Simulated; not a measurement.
The following input was run with an electronic-structure code.

```yaml
crystal:
  lattice:
    - [4.6697287468, 0.0, -0.0742792476]
    - [0.0, 4.2895258435, 0.0]
    - [-2.1563181784, 0.0, 8.6174043723]
  atoms:
    - { symbol: Ca, position: [0.3974936114, 0.25, 0.2910481026] }
    - { symbol: Ca, position: [0.6025063886, 0.75, 0.7089518974] }
    - { symbol: Sb, position: [0.7624680634, 0.25, 0.01333996] }
    - { symbol: Sb, position: [0.2375319366, 0.75, 0.98666004] }
    - { symbol: Sb, position: [0.0597375767, 0.25, 0.6215150272] }
    - { symbol: Sb, position: [0.9402624233, 0.75, 0.3784849728] }
basis:
  ecutwfc: 420
kpoints:
  mp_grid: { grid: [8, 8, 4] }
  band_path:
    path:
      - [0.0, 0.0, 0.0]
      - [0.0, 0.5, 0.0]
      - [0.0, 0.5, 0.5]
      - [0.0, 0.0, 0.5]
      - [0.0, 0.0, 0.0]
      - [-0.5, 0.0, 0.5]
      - [-0.5, 0.5, 0.5]
      - [0.0, 0.5, 0.0]
      - [-0.5, 0.5, 0.0]
      - [-0.5, 0.0, 0.0]
      - [0.0, 0.0, 0.0]
    npoints: 14
hamiltonian:
  xc: pbesol
scf:
  occupations: { method: gaussian, width: 0.1 }
  n_extra_bands: 15
output:
  forces: true
  stress: true
  eigenvalues: true
  populations: true
  dos: { projected: true, de: 0.02, nscf_kmesh: { grid: [12, 12, 6] } }
  bader: true
  write_density: true
  write_potential: true
  elf: true
  volumetric_format: npy
```

Command:
```bash
dft run input.yaml --threads 2 --pin off --max-ram 5120MiB --backend cpu --events-out ev --progress --plain --runs-dir out
```

Computed with DFT PBEsol, scalar-relativistic, plane waves, PAW.

From the run's log, abridged (final results; tables in files aren't shown):

```
SCF 1 converged in 7 iterations: F = -29223.727517 eV  dr2 = 5.50e-8
SCF converged after 7 iterations
Free energy (F): -29223.727517 eV
Harris-Foulkes:  -29223.727517 eV  (|F-HF|=3.80e-8)
Internal energy: -29223.720897 eV  (E = F + TS)
E sigma→0 (E₀):  -29223.724207 eV
Entropy (-TS):   -0.006620 eV (-1.103 meV/atom)
Fermi energy:    9.534847 eV
--- Per-component energies (eV) ---
  E_band       = -930.517754
  E_kinetic    = 1386.187294
  E_local      = -7767.620291  (includes V_loc(G=0)·N_el)
  E_nonlocal   = 1585.705159
  E_hartree    = 3350.608290
  E_xc         = -822.394476
  E_vxc        = -728.247914  (∫ρ·V_xc dr)
  E_paw        = -19673.048845  (= ΣΔE_a)
  E_vpaw       = -2107.757434  (= ΣTr[D̂ρ^β])
  E_aug_tail   = -0.000019  (compensation charges beyond the density's cutoff)
  E_ewald      = -7284.723025
  E_core_change = 1.565017  (= ΣΔE_core)
  E_smearing   = -0.006620  (= −TS)
--- Forces (eV/Å), atoms counted from 1 ---
  atom   1  Ca    -0.00133170     0.00000000    -0.02622642
  atom   2  Ca     0.00133170     0.00000000     0.02622642
  atom   3  Sb     0.00544081     0.00000000     0.00103238
  atom   4  Sb    -0.00544081     0.00000000    -0.00103238
  atom   5  Sb    -0.00224335     0.00000000    -0.04796577
  atom   6  Sb     0.00224335     0.00000000     0.04796577
--- Stress (GPa, compression-positive) ---
       -2.278283       0.000000      -0.001069
        0.000000      -2.415901       0.000000
       -0.001069       0.000000      -2.246231
  P = ⅓ Tr σ = -2.3135 GPa (-23.135 kbar)
--- Band table (eV; the first three rows and the last of 90) ---
  k-point 0: bands = ["-31.5077", "-31.5056", "-19.5051", "-19.4520", "-19.3759", "-19.3256", "-19.3254", "-19.3182", "-19.3125", "-19.2880", "-19.2853", "-19.2769", "-19.2690", "-19.2212", "-19.1934", "-19.1618", "-19.1468", "-19.1387", "-19.1320", "-19.1246", "-19.1165", "-19.0710", "-12.6558", "-12.6342", "-12.6289", "-12.6190", "-12.5867", "-12.5774", "-1.9558", "-1.0547", "1.2440", "3.2081", "6.2402", "6.5426", "6.9804", "7.2616", "7.2704", "7.5528", "9.0344", "9.9812", "10.0631", "10.6638", "11.0406", "11.4355", "11.6784", "12.4264", "12.4696", "12.5631", "12.7091", "13.2666", "13.3896", "13.4650", "13.6066", "13.7144", "13.8182"]
  k-point 1: bands = ["-31.5077", "-31.5056", "-19.5051", "-19.4520", "-19.3759", "-19.3255", "-19.3254", "-19.3182", "-19.3124", "-19.2881", "-19.2853", "-19.2769", "-19.2689", "-19.2213", "-19.1934", "-19.1617", "-19.1469", "-19.1387", "-19.1320", "-19.1246", "-19.1165", "-19.0710", "-12.6536", "-12.6347", "-12.6284", "-12.6212", "-12.5863", "-12.5777", "-1.8600", "-1.2413", "1.4604", "3.1791", "5.8077", "6.2337", "7.0434", "7.2929", "7.4559", "8.0669", "9.0534", "9.8418", "9.9209", "10.8050", "11.1335", "11.5939", "11.7909", "12.4011", "12.4506", "12.5302", "12.7426", "13.2588", "13.3098", "13.3982", "13.5367", "13.7743", "13.9837"]
  k-point 2: bands = ["-31.5077", "-31.5057", "-19.5051", "-19.4520", "-19.3760", "-19.3255", "-19.3254", "-19.3181", "-19.3124", "-19.2881", "-19.2854", "-19.2769", "-19.2688", "-19.2213", "-19.1934", "-19.1617", "-19.1470", "-19.1387", "-19.1320", "-19.1246", "-19.1164", "-19.0710", "-12.6510", "-12.6351", "-12.6280", "-12.6238", "-12.5860", "-12.5781", "-1.6294", "-1.5511", "1.6883", "3.1361", "5.3776", "6.2270", "7.1624", "7.3048", "7.3254", "8.6683", "8.8513", "9.7957", "10.3202", "10.3339", "10.9655", "11.8602", "12.2779", "12.4257", "12.5041", "12.5511", "12.7707", "13.1260", "13.1285", "13.5738", "13.6664", "13.8049", "14.0415"]
  k-point 89: bands = ["-31.5048", "-31.5048", "-19.4318", "-19.4318", "-19.4104", "-19.4104", "-19.3203", "-19.3203", "-19.2775", "-19.2775", "-19.2565", "-19.2565", "-19.2370", "-19.2370", "-19.2204", "-19.2204", "-19.1594", "-19.1594", "-19.1169", "-19.1169", "-19.0840", "-19.0840", "-12.6451", "-12.6451", "-12.6347", "-12.6347", "-12.6094", "-12.6094", "0.2667", "0.2667", "0.7806", "0.7806", "4.6869", "4.6869", "6.1034", "6.1034", "6.8199", "6.8199", "8.0040", "8.0040", "10.8631", "10.8631", "11.9425", "11.9425", "12.8610", "12.8610", "13.5943", "13.5943", "13.6768", "13.6768", "14.0066", "14.0066", "14.6238", "14.6238", "14.7464"]
--- Löwdin populations: 6 sites ---
  site symbol q [e]
     0     Ca      8.4276
     1     Ca      8.4276
     2     Sb     15.4723
     3     Sb     15.4723
     4     Sb     15.6640
     5     Sb     15.6640
  spilling = 0.010901 (of n_electrons = 80.000000)
--- Bader charges: 6 sites ---
  site symbol charge [e]  shift [e]
     0     Ca      1.3075     0.0000
     1     Ca      1.3075     0.0000
     2     Sb     -0.5364     0.0000
     3     Sb     -0.5363     0.0000
     4     Sb     -0.7711     0.0000
     5     Sb     -0.7711     0.0000
  estimated error of the sums over rays = 4.7e-4 e
```

Self-consistency was reached.

The run took 98 s on 2 threads of Arm Neoverse V2, on a shared host, peak memory 1.5 GiB.